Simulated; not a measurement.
# LaP: changes ranked by their effect on the pressure

```xyz
2
Lattice="0.0000 3.0125 3.0125 3.0125 0.0000 3.0125 3.0125 3.0125 0.0000" Properties=species:S:1:pos:R:3 pbc="T T T"
La    0.0000    0.0000    0.0000
P     3.0125    3.0125    3.0125
```

Atoms are numbered in the order listed.

The conventional cell has a = 6.025 Å, b = 6.025 Å, c = 6.025 Å, α = 90.00°, β = 90.00°, γ = 90.00°. La (atom 1) has 6 P at 3.01 Å as nearest neighbours. Around P (atom 2) lie 6 La at 3.01 Å.

The cell is COD entry 1538844, as deposited and not checked against the literature; nothing was relaxed.

These are results of DFT, PBE, all-electron LAPW, scalar-relativistic, not measurements.

Sampling and basis: a Γ-centred 10×10×10 k mesh, Fermi–Dirac smearing of 0.03 eV, basis error target 1 meV/atom, no spin polarisation.

Spin–orbit coupling is off unless a change turns it on.

In this reference run the pressure is 1.1 GPa (positive in compression). Each change below is made alone, on the same k mesh, with fractional coordinates held unless an atom is moved; x, y and z are the Cartesian axes.

(1) Order the changes by the shift of the pressure, most negative first.
A. z strained by +3 % at fixed volume
B. no relativity
C. spin-orbit coupling on
D. functional lda
E. functional r2scan
F. volume scaled by 1.02

Results:

(1) D (-4.3 GPa), F (-1.5 GPa), C (0.0 GPa), A (+0.3 GPa), E (+0.8 GPa), B (+1.4 GPa).

Timing: 7 timed runs behind this (inputs of 2 atoms) needed 5.9 to 67 s of wall time each (median 11 s), on one thread of various AMD EPYC, Arm Neoverse and Intel Xeon processors. Launch command: `dft run input.yaml --threads 1 --pin off --max-ram 2048MiB --backend cpu --events-out ev --progress --plain --runs-dir out`. The hosts were shared with other jobs. The program was a development build.
